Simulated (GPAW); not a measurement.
A run of GPAW 26.7.0 is set up as follows.

Contents of run.py:

```python
from ase import Atoms
from ase.calculators.mixing import SumCalculator
from ase.filters import FrechetCellFilter
from ase.io import write
from ase.optimize import BFGS
from dftd3.ase import DFTD3
from gpaw import GPAW, PW, setup_paths

setup_paths.insert(0, '.')

atoms = Atoms(['Au', 'Al'],
              cell=[[3.223942, 0.0, 0.0],
                    [0.0, 3.223942, 0.0],
                    [0.0, 0.0, 3.223942]],
              scaled_positions=[[0.5, 0.5, 0.5],
                                [0.0, 0.0, 0.0]],
              pbc=True)

calc = GPAW(mode=PW(600),
            xc='PBEsol',
            kpts={'size': (8, 8, 8), 'gamma': True},
            occupations={'name': 'fermi-dirac', 'width': 0.05},
            nbands=17,
            convergence={'density': 1e-05, 'forces': 0.0001},
            maxiter=150,
            txt='gpaw.txt')
atoms.calc = SumCalculator([calc, DFTD3(method='pbesol', damping='d3bj')])
opt = BFGS(FrechetCellFilter(atoms), trajectory='relax.traj', logfile='-')
done = opt.run(fmax=0.02, steps=60)
calc.write('gs.gpw')
write('result.traj', atoms)
print('Converged:', done)
print('Cell:', atoms.cell.cellpar().round(4))
print('Volume:', round(atoms.get_volume(), 4))
print(atoms.get_scaled_positions().round(5))
```

Potentials or basis: PAW data sets generated in the run's folder for this functional, pw.

The run is started by

```console
$ gpaw-setup -f PBEsol Al Au
$ OMP_NUM_THREADS=1 python run.py
```

(1) Estimate the relaxed volume.

(2) What does it give for the dispersion energy per atom?

## Answers

(1) 15.54 Å³/atom.

(2) -0.496 eV.

Caveat: with this Au data set, volumes or pressures lay over 1.5 % or 2 GPa off other programs in two to four cells of ten; the real-space grid changes only in steps as the cell moves; pairwise dispersion overbinds metals, which lowers pressure and volume.

Cost: the PBEsol+D3(BJ) cell relaxation behind this (2 atoms in its input) took 48 s of wall time on one thread of Arm Neoverse V1. The host was shared, so the time is rough.
